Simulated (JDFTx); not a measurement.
# Cs (Fm-3m) in JDFTx: equation of state

How stiff is Cs in PBEsol, and what volume does it want? The cell is scaled to several volumes.

Program: JDFTx 1.7.0 (patched build). These are calculated values, not measurements. Logs are shortened: lines on timing, memory, paths and dates and some standing lists are left out, and cuts for length are marked. The log counts tension as positive stress, the text compression.

## (1) The structure

The structure is cubic, space group Fm-3m (No. 225). Conventional cell: a = 7.897 Å, b = 7.897 Å, c = 7.897 Å, α = 90.00°, β = 90.00°, γ = 90.00°.

This isn't the form of Cs at room conditions, which is bcc.

## (2) Equation of state, PBEsol, 115.72 Å³/atom (volume scaled by 0.94)

Cs.in

```
lattice \
    0.0000000000     7.3089595767     7.3089595767 \
    7.3089595767     0.0000000000     7.3089595767 \
    7.3089595767     7.3089595767     0.0000000000
coords-type Lattice
ion Cs     0.0000000000     0.0000000000     0.0000000000 1

ion-species pseudo/Cs.upf
elec-cutoff 25
elec-ex-corr gga-PBEsol
kpoint-folding 6 6 6
elec-smearing Fermi 0.0018374661
elec-n-bands 10
electronic-SCF nIterations 100 energyDiffThreshold 1e-09
electronic-minimize nIterations 30 energyDiffThreshold 1e-7
forces-output-coords Cartesian

dump-name run.$VAR
dump End Ecomponents EigStats BandEigs Kpoints Forces Stress ElecDensity Dtot KEdensity
```

Potentials or basis: PseudoDojo-SR-PBEsol-0.4.1-standard with smoothed tails.

Run with:

```
> jdftx -c 1 -i Cs.in -o Cs.out
```

The log of the run:

```text
*************** JDFTx 1.7.0 (patched build) ***************

Input parsed successfully to the following command list (including defaults):
[... the input with its defaults ...]

---------- Setting up symmetries ----------

Found 48 point-group symmetries of the bravais lattice
Found 48 space-group symmetries with basis
Applied RMS atom displacement 0 bohrs to make symmetries exact.

---------- Initializing the Grid ----------
R =
[            0      7.30896      7.30896  ]
[      7.30896            0      7.30896  ]
[      7.30896      7.30896            0  ]
unit cell volume = 780.902
G =
[  -0.429828   0.429828   0.429828  ]
[   0.429828  -0.429828   0.429828  ]
[   0.429828   0.429828  -0.429828  ]
Minimum fftbox size, Smin = [  48  48  48  ]
Chosen fftbox size, S = [  48  48  48  ]

---------- Exchange Correlation functional ----------
Initalized PBEsol GGA exchange.
Initalized PBEsol GGA correlation.

---------- Setting up pseudopotentials ----------
Width of ionic core gaussian charges (only for fluid interactions / plotting) set to 0

Reading pseudopotential file 'pseudo/Cs.upf':
  'Cs' pseudopotential, 'PBESOL' functional
  Generated using ONCVPSP code by D. R. Hamann
  9 valence electrons, 3 orbitals, 8 projectors, 1001 radial grid points, with lMax = 3
    5S    l: 0   occupation:  2.0   eigenvalue: -0.984456
    5P    l: 1   occupation:  6.0   eigenvalue: -0.497784
    6S    l: 0   occupation:  1.0   eigenvalue: -0.076577
  WARNING: large normalization error in atomic orbital 2s (integral: 0.963582).
  Core radius for overlap checks: 2.04 bohrs.

Initialized 1 species with 1 total atoms.

Folded 1 k-points by 6x6x6 to 216 k-points.

---------- Setting up k-points, bands, fillings ----------
Reduced to 16 k-points under symmetry.
Computing the number of bands and number of electrons
Calculating initial fillings.
nElectrons:   9.000000   nBands: 10   nStates: 16

----- Setting up reduced wavefunction bases (one per k-point) -----
average nbasis = 4662.440 , ideal nbasis = 4662.305

---------- Setting up ewald sum ----------
Optimum gaussian width for ewald sums = 3.726128 bohr.
Real space sum over 2197 unit cells with max indices [  6  6  6  ]
Reciprocal space sum over 2197 terms with max indices [  6  6  6  ]

---------- Allocating electronic variables ----------
Initializing wave functions:  linear combination of atomic orbitals
Note: number of bands (10) exceeds available atomic orbitals (5)
Cs pseudo-atom occupations:   s ( 2 1 )  p ( 6 )
	FillingsUpdate:  mu: +0.113529395  nElectrons: 9.000000
LCAOMinimize: Iter:   0  F: -20.4433797393307444  |grad|_K:  2.227e-05  alpha:  1.000e+00
	FillingsUpdate:  mu: +0.113535453  nElectrons: 9.000000
LCAOMinimize: Iter:   1  F: -20.4433801208381922  |grad|_K:  8.727e-07  alpha:  9.614e-01  linmin: -4.016e-03  cgtest:  1.424e-02
	FillingsUpdate:  mu: +0.113535135  nElectrons: 9.000000
LCAOMinimize: Iter:   2  F: -20.4433801214321598  |grad|_K:  1.286e-08  alpha:  9.747e-01  linmin:  2.587e-03  cgtest: -3.945e-02
LCAOMinimize: Converged (|Delta F|<1.000000e-06 for 2 iters).

-------- Electronic minimization -----------
Will mix electronic density at each iteration.
	FillingsUpdate:  mu: +0.113535135  nElectrons: 9.000000
	FillingsUpdate:  mu: +0.078598783  nElectrons: 9.000000
SCF: Cycle:  0   F: -20.464720214977401   dF: -2.134e-02   |Residual|: 3.556e-03   |deigs|: 1.896e-01
	FillingsUpdate:  mu: +0.078070128  nElectrons: 9.000000
SCF: Cycle:  1   F: -20.464912218499979   dF: -1.920e-04   |Residual|: 2.042e-03   |deigs|: 1.355e-02
	FillingsUpdate:  mu: +0.077865664  nElectrons: 9.000000
SCF: Cycle:  2   F: -20.464933410516554   dF: -2.119e-05   |Residual|: 8.210e-04   |deigs|: 3.286e-03
	FillingsUpdate:  mu: +0.077772767  nElectrons: 9.000000
SCF: Cycle:  3   F: -20.464935302057352   dF: -1.892e-06   |Residual|: 2.870e-04   |deigs|: 1.183e-03
	FillingsUpdate:  mu: +0.077718388  nElectrons: 9.000000
SCF: Cycle:  4   F: -20.464935763520753   dF: -4.615e-07   |Residual|: 6.820e-05   |deigs|: 7.025e-04
	FillingsUpdate:  mu: +0.077721488  nElectrons: 9.000000
SCF: Cycle:  5   F: -20.464935943323148   dF: -1.798e-07   |Residual|: 3.962e-05   |deigs|: 4.388e-04
	FillingsUpdate:  mu: +0.077719578  nElectrons: 9.000000
SCF: Cycle:  6   F: -20.464936037567984   dF: -9.424e-08   |Residual|: 1.231e-05   |deigs|: 2.541e-04
	FillingsUpdate:  mu: +0.077720880  nElectrons: 9.000000
SCF: Cycle:  7   F: -20.464936081720619   dF: -4.415e-08   |Residual|: 3.690e-06   |deigs|: 2.189e-04
	FillingsUpdate:  mu: +0.077720867  nElectrons: 9.000000
SCF: Cycle:  8   F: -20.464936103450764   dF: -2.173e-08   |Residual|: 9.178e-07   |deigs|: 1.450e-04
	FillingsUpdate:  mu: +0.077720885  nElectrons: 9.000000
SCF: Cycle:  9   F: -20.464936116297789   dF: -1.285e-08   |Residual|: 7.492e-07   |deigs|: 6.178e-05
	FillingsUpdate:  mu: +0.077720872  nElectrons: 9.000000
SCF: Cycle: 10   F: -20.464936123708391   dF: -7.411e-09   |Residual|: 7.549e-07   |deigs|: 4.532e-05
	FillingsUpdate:  mu: +0.077720847  nElectrons: 9.000000
SCF: Cycle: 11   F: -20.464936127777356   dF: -4.069e-09   |Residual|: 7.959e-07   |deigs|: 3.490e-05
	FillingsUpdate:  mu: +0.077720912  nElectrons: 9.000000
SCF: Cycle: 12   F: -20.464936130325150   dF: -2.548e-09   |Residual|: 4.208e-07   |deigs|: 3.696e-05
	FillingsUpdate:  mu: +0.077720925  nElectrons: 9.000000
SCF: Cycle: 13   F: -20.464936131806709   dF: -1.482e-09   |Residual|: 4.949e-07   |deigs|: 2.931e-05
	FillingsUpdate:  mu: +0.077720937  nElectrons: 9.000000
SCF: Cycle: 14   F: -20.464936132757124   dF: -9.504e-10   |Residual|: 3.189e-07   |deigs|: 1.823e-05
	FillingsUpdate:  mu: +0.077720943  nElectrons: 9.000000
SCF: Cycle: 15   F: -20.464936133327207   dF: -5.701e-10   |Residual|: 4.090e-07   |deigs|: 1.800e-05
SCF: Converged (|Delta E|<1.000000e-09 for 2 iters).

Setting wave functions to eigenvectors of Hamiltonian

# Stress tensor in Cartesian coordinates [Eh/a0^3]:
[  3.05433e-06            0            0  ]
[            0  3.05433e-06            0  ]
[            0            0  3.05433e-06  ]

# Ionic positions in lattice coordinates:
ion Cs   0.000000000000000   0.000000000000000   0.000000000000000 1

# Forces in Cartesian coordinates:
force Cs  -0.000000000000000   0.000000000000000  -0.000000000000000 1

# Energy components:
   Eewald =      -12.7026912690523837
       EH =        5.0350026501795888
     Eloc =      -17.3604528155130318
      Enl =        3.3353141089724971
      Exc =       -6.7873125248021413
 Exc_core =        2.9057381389549408
       KE =        5.1099885890403911
-------------------------------------
     Etot =      -20.4644131222201402
       TS =        0.0005230111070682
-------------------------------------
        F =      -20.4649361333272068

IonicMinimize: Iter:   0  F: -20.464936133327207  |grad|_K:  0.000e+00
IonicMinimize: Converged (|grad|_K<1.000000e-04).

#--- Lowdin population analysis ---
# oxidation-state Cs +0.033

Dumping 'run.eigStats' ...
	eMin: -0.798169 at state 0 ( [ +0.000000 +0.000000 +0.000000 ] spin 0 )
	HOMO: +0.077450 at state 3 ( [ +0.000000 +0.000000 +0.500000 ] spin 0 )
	mu  : +0.077721
	LUMO: +0.082285 at state 6 ( [ +0.000000 +0.166667 +0.500000 ] spin 0 )
	eMax: +0.243861 at state 10 ( [ +0.000000 +0.333333 +0.500000 ] spin 0 )
	HOMO-LUMO gap: +0.004834
	Optical gap  : +0.028923 at state 3 ( [ +0.000000 +0.000000 +0.500000 ] spin 0 )
Done!
[note: the HOMO, LUMO and gaps printed at the end count levels as full or empty at half filling, so they show a gap where a level is partly filled]
```

Wall time 18 s (1 thread of AMD EPYC 9R45 (Zen 5), shared host); peak memory 0.11 GiB.

What came out:

* Free energy: -556.8793 eV
* Pressure: -0.1 GPa
* Band gap on the k mesh: none (metal or under the smearing width)

## (3) Equation of state, PBEsol, 118.18 Å³/atom (volume scaled by 0.96)

Changes to Cs.in since step 2:

```diff
@@ -1,5 +1,5 @@
 lattice \
-    0.0000000000     7.3089595767     7.3089595767 \
-    7.3089595767     0.0000000000     7.3089595767 \
-    7.3089595767     7.3089595767     0.0000000000
+    0.0000000000     7.3604328190     7.3604328190 \
+    7.3604328190     0.0000000000     7.3604328190 \
+    7.3604328190     7.3604328190     0.0000000000
 coords-type Lattice
```

Potentials or basis: PseudoDojo-SR-PBEsol-0.4.1-standard with smoothed tails.

Run with:

```
> jdftx -c 1 -i Cs.in -o Cs.out
```

Run time: 17 s. Hardware: 1 thread of AMD EPYC 9R45 (Zen 5), shared host; peak memory 0.1 GiB.

It converged, with:

```
Free energy            : -556.8776 eV
Pressure               : -0.1 GPa
Band gap on the k mesh : none (metal or under the smearing width)
```

## (4) Equation of state, PBEsol, 120.64 Å³/atom (volume scaled by 0.98)

Changes to Cs.in since step 3:

```diff
@@ -1,5 +1,5 @@
 lattice \
-    0.0000000000     7.3604328190     7.3604328190 \
-    7.3604328190     0.0000000000     7.3604328190 \
-    7.3604328190     7.3604328190     0.0000000000
+    0.0000000000     7.4111960288     7.4111960288 \
+    7.4111960288     0.0000000000     7.4111960288 \
+    7.4111960288     7.4111960288     0.0000000000
 coords-type Lattice
```

Run with:

```
> jdftx -c 1 -i Cs.in -o Cs.out
```

Wall time 18 s (1 thread of AMD EPYC 9R45 (Zen 5), shared host); peak memory 0.1 GiB.

The run converged. Its results:

```yaml
Free_energy: -556.8755 eV
Pressure: -0.2 GPa
Band_gap_on_the_k_mesh: none (metal or under the smearing width)
```

## (5) Equation of state, PBEsol, 123.10 Å³/atom

Changes to Cs.in since step 4:

```diff
@@ -1,5 +1,5 @@
 lattice \
-    0.0000000000     7.4111960288     7.4111960288 \
-    7.4111960288     0.0000000000     7.4111960288 \
-    7.4111960288     7.4111960288     0.0000000000
+    0.0000000000     7.4612731967     7.4612731967 \
+    7.4612731967     0.0000000000     7.4612731967 \
+    7.4612731967     7.4612731967     0.0000000000
 coords-type Lattice
```

Run with:

```
> jdftx -c 1 -i Cs.in -o Cs.out
```

Run time: 17 s. Hardware: 1 thread of AMD EPYC 9R45 (Zen 5), shared host; peak memory 0.1 GiB.

It converged, with:

| Property | Result |
| --- | --- |
| Free energy | -556.8729 eV |
| Pressure | -0.2 GPa |
| Band gap on the k mesh | none (metal or under the smearing width) |

## (6) Equation of state, PBEsol, 125.57 Å³/atom (volume scaled by 1.02)

Changes to Cs.in since step 5:

```diff
@@ -1,5 +1,5 @@
 lattice \
-    0.0000000000     7.4612731967     7.4612731967 \
-    7.4612731967     0.0000000000     7.4612731967 \
-    7.4612731967     7.4612731967     0.0000000000
+    0.0000000000     7.5106870421     7.5106870421 \
+    7.5106870421     0.0000000000     7.5106870421 \
+    7.5106870421     7.5106870421     0.0000000000
 coords-type Lattice
```

Potentials or basis: PseudoDojo-SR-PBEsol-0.4.1-standard with smoothed tails.

Run with:

```
> jdftx -c 1 -i Cs.in -o Cs.out
```

Wall time 17 s (1 thread of AMD EPYC 9R45 (Zen 5), shared host); peak memory 0.1 GiB.

Results (log left out):

| Item | Value |
| --- | --- |
| Free energy | -556.8698 eV |
| Pressure | -0.2 GPa |
| Band gap on the k mesh | none (metal or under the smearing width) |

## (7) Equation of state, PBEsol, 128.03 Å³/atom (volume scaled by 1.04)

Changes to Cs.in since step 6:

```diff
@@ -1,5 +1,5 @@
 lattice \
-    0.0000000000     7.5106870421     7.5106870421 \
-    7.5106870421     0.0000000000     7.5106870421 \
-    7.5106870421     7.5106870421     0.0000000000
+    0.0000000000     7.5594591036     7.5594591036 \
+    7.5594591036     0.0000000000     7.5594591036 \
+    7.5594591036     7.5594591036     0.0000000000
 coords-type Lattice
```

Run with:

```
> jdftx -c 1 -i Cs.in -o Cs.out
```

It took 22 s on 1 thread of AMD EPYC 9R45 (Zen 5), shared host; peak memory 0.11 GiB.

Results (log left out):

- Free energy: -556.8664 eV
- Pressure: -0.2 GPa
- Band gap on the k mesh: none (metal or under the smearing width)

## (8) Equation of state, PBEsol, 130.49 Å³/atom (volume scaled by 1.06)

Changes to Cs.in since step 7:

```diff
@@ -1,5 +1,5 @@
 lattice \
-    0.0000000000     7.5594591036     7.5594591036 \
-    7.5594591036     0.0000000000     7.5594591036 \
-    7.5594591036     7.5594591036     0.0000000000
+    0.0000000000     7.6076098229     7.6076098229 \
+    7.6076098229     0.0000000000     7.6076098229 \
+    7.6076098229     7.6076098229     0.0000000000
 coords-type Lattice
```

Run with:

```
> jdftx -c 1 -i Cs.in -o Cs.out
```

Run time: 23 s. Hardware: 1 thread of AMD EPYC 9R45 (Zen 5), shared host; peak memory 0.12 GiB.

The run converged. Its results:

```
Free energy            : -556.8626 eV
Pressure               : -0.3 GPa
Band gap on the k mesh : none (metal or under the smearing width)
```

## (9) Equation of state, PBEsol

Potentials or basis: PseudoDojo-SR-PBEsol-0.4.1-standard with smoothed tails.

This step only gathers the single runs of the series.

Results:

```yaml
Equilibrium_volume: "110.54 Å³/atom (rough: see the caveat)"
Bulk_modulus: 2.1 GPa (rough)
```

Energy against volume, from the lowest point:
| volume (Å³/atom) | energy (meV/atom) |
| --- | --- |
| 115.718 | 0.00 |
| 118.180 | 1.63 |
| 120.642 | 3.79 |
| 123.104 | 6.42 |
| 125.566 | 9.47 |
| 128.028 | 12.91 |
| 130.490 | 16.70 |

Caveat: the minimum lies near or beyond the end of the volumes run. The run has no spin-orbit coupling, so splittings on Cs are missing.
